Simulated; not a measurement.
# Mn3Si (Fm-3m): equation of state

Aim: energy against volume of Mn3Si in PBEsol, for its equilibrium volume and stiffness.

Everything below comes from runs of the program. Logs are shortened: lines on timing, memory, paths and dates and some standing lists are left out, and cuts for length are marked.

### 1 The structure

It takes space group Fm-3m (No. 225, cubic). The conventional cell has a = 5.722 Å, b = 5.722 Å, c = 5.722 Å, α = 90.00°, β = 90.00°, γ = 90.00°. Around Mn (site symmetry -43m) lie 4 Mn at 2.48 Å and 4 Si at 2.48 Å. Mn (site symmetry m-3m) is surrounded by 8 Mn at 2.48 Å. Si (site symmetry m-3m) has 8 Mn at 2.48 Å as nearest neighbours.

### 2 Equation of state, PBEsol, collinear spin, ferromagnetic start

Potentials or basis: all-electron LAPW, scalar-relativistic.

This step only gathers the single runs of the series.

What came out:

```yaml
Equilibrium_volume: "10.78 Å³/atom (rough: see the caveat)"
Bulk_modulus: 228 GPa (rough)
```

Energy against volume, from the lowest point:
```tsv
volume (Å³/atom)	energy (meV/atom)
11.007	0.00
11.241	9.87
11.475	25.50
11.709	46.32
11.943	71.77
12.177	101.35
12.412	134.57
```

Caveat: the minimum lies near or beyond the end of the volumes run; the starting moments weren't kept.

Cost: a run of the PBEsol equation of state behind this (4 atoms in its input) needed 2.6 min of wall time on 4 threads of Arm Neoverse V1. The host was shared with other jobs. The program was a development build.
